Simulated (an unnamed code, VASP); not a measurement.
## Two plane-wave programs on MoS2

```
Mo S
1.0
     3.14917    0.00000    0.00000
    -1.57458    2.72726    0.00000
     0.00000    0.00000   12.08985
Mo S
2 4
Direct
  0.33333 0.66667 0.25000
  0.66667 0.33333 0.75000
  0.33333 0.66667 0.62049
  0.66667 0.33333 0.12049
  0.33333 0.66667 0.87951
  0.66667 0.33333 0.37951
```

Alike in both runs: task relaxation of cell and atoms; functional LDA; k mesh 12 × 12 × 4; occupations gaussian, width 0.02 eV; no spin polarisation.

|  | VASP | unnamed code |
| --- | --- | --- |
| version | VASP 6.6.1 | unnamed code |
| potentials or method | VASP PAW LDA potentials, release 64 (Mo_sv, S) | scalar-relativistic, plane waves, PAW |
| plane-wave cutoff (eV) | 600 | 420 |
| valence electrons in the cell | 52 | 52 |

The unnamed code gave:

| Quantity | Value |
| --- | --- |
| gap on the k mesh at the Fermi level, each at its own relaxed structure (eV) | 0.72 |
| relaxed volume (Å³/atom) | 16.98 |
| relaxed cell length with the largest relative difference (Å) | 12.069 |
| energy change over the relaxation (meV/atom) | -5 |

Q: Which values does VASP return?

A: gap on the k mesh at the Fermi level, each at its own relaxed structure (eV): 0.74; relaxed volume (Å³/atom): 17.01; relaxed cell length with the largest relative difference (Å): 12.080; energy change over the relaxation (meV/atom): -5.

A k mesh can miss the band edges. LDA usually gives volumes a few per cent too small. Zero-point motion and thermal expansion aren't in these numbers.

Run times:

- unnamed code: 28 s of wall time on 2 threads of an Arm Neoverse V1, started by `dft run input.yaml --threads 2 --pin off --max-ram 5120MiB --backend cpu --events-out ev --progress --plain --runs-dir out`.

Each time is that of a single run on a shared host, so it is rough. The unnamed code's time covers its whole relaxation, of 5 steps. The unnamed code was a development build.
